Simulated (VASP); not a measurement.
A calculation with VASP 6.6.1 of BaHg (ASE script, structure by space group and Wyckoff sites):

File run.py:

```python
from ase.calculators.vasp import Vasp
from ase.dft.bandgap import bandgap
from ase.spacegroup import crystal

atoms = crystal(
    ['Hg', 'Ba'],
    basis=[[0.5, 0.5, 0.5], [0.0, 0.0, 0.0]],
    spacegroup=221,
    setting=1,
    cellpar=[4.17876004, 4.17876004, 4.17876004, 90.0, 90.0, 90.0],
    primitive_cell=True,
)
calc = Vasp(
    directory='calc',
    xc='pbesol',
    pp='PBE',
    setups='recommended',
    prec='Accurate',
    encut=520,
    ediff=1e-07,
    ismear=0,
    sigma=0.05,
    lreal=False,
    lasph=True,
    nelm=80,
    algo='Normal',
    isif=2,
    lwave=False,
    lcharg=False,
    kpts=[7, 7, 7],
    gamma=True,
)
atoms.calc = calc

print('energy (eV):', atoms.get_potential_energy())
print('free energy (eV):', atoms.get_potential_energy(force_consistent=True))
print('forces (eV/A):')
print(atoms.get_forces())
print('stress (eV/A^3, Voigt):', atoms.get_stress())
print('Fermi level (eV):', calc.get_fermi_level())
gap, top, bottom = bandgap(calc)
print('band gap (eV):', gap, 'from (spin, k, band)', top, 'to', bottom)
```

Potentials or basis: VASP PAW PBE potentials, release 64 (Hg, Ba_sv).

Run with:

```bash
$ python run.py
```

The cell comes from a database or a generator and needn't be the stable form of this composition.

Task: Write the same calculation in another form: native input, structure from a POSCAR.

Result: As run:

The input INCAR:

```
  ALGO = Normal
  EDIFF = 1E-6
  ENCUT = 520
  GGA = PS
  ISIF = 2
  ISMEAR = 0
  LASPH = True
  LCHARG = False
  LREAL = False
  LWAVE = False
  NELM = 100
  PREC = Accurate
  SIGMA = 0.05
```

KPOINTS

```
k-points
0
Gamma
  7 7 7
```

The input POSCAR:

```
BaHg
4.1788
    0.999990437446      0.000000000000      0.000000000000
    0.000000000000      0.999990437446      0.000000000000
    0.000000000000      0.000000000000      0.999990437446
Hg Ba
1 1
Direct
    0.5000000000      0.5000000000      0.5000000000
    0.0000000000      0.0000000000      0.0000000000
```

Potentials or basis: VASP PAW PBE potentials, release 64 (Hg, Ba_sv).

The run is started by

```sh
$ cat potpaw_PBE.64/Hg/POTCAR potpaw_PBE.64/Ba_sv/POTCAR > POTCAR
$ mpirun -np 1 vasp_std > vasp.out
```

Both were run:

|  | ASE script, structure by space group and Wyckoff sites | native input, structure from a POSCAR |
| --- | --- | --- |
| Pressure | -1.3 GPa | -1.3 GPa |
| Band gap on the k mesh | none (metal or under the smearing width) | none (metal or under the smearing width) |

Keys that steer only the numerical path or the files written may differ.

Caveat: the PAW data sets were made with another functional, which shifts forces and pressure a little.

Time and hardware: of two timed runs behind this (PBEsol single point; inputs of 2 atoms), the shorter took 7.3 s of wall time and the longer 9.3 s, on one MPI rank of Intel Xeon 6975P-C (Granite Rapids). The hosts were shared, so the times are rough.
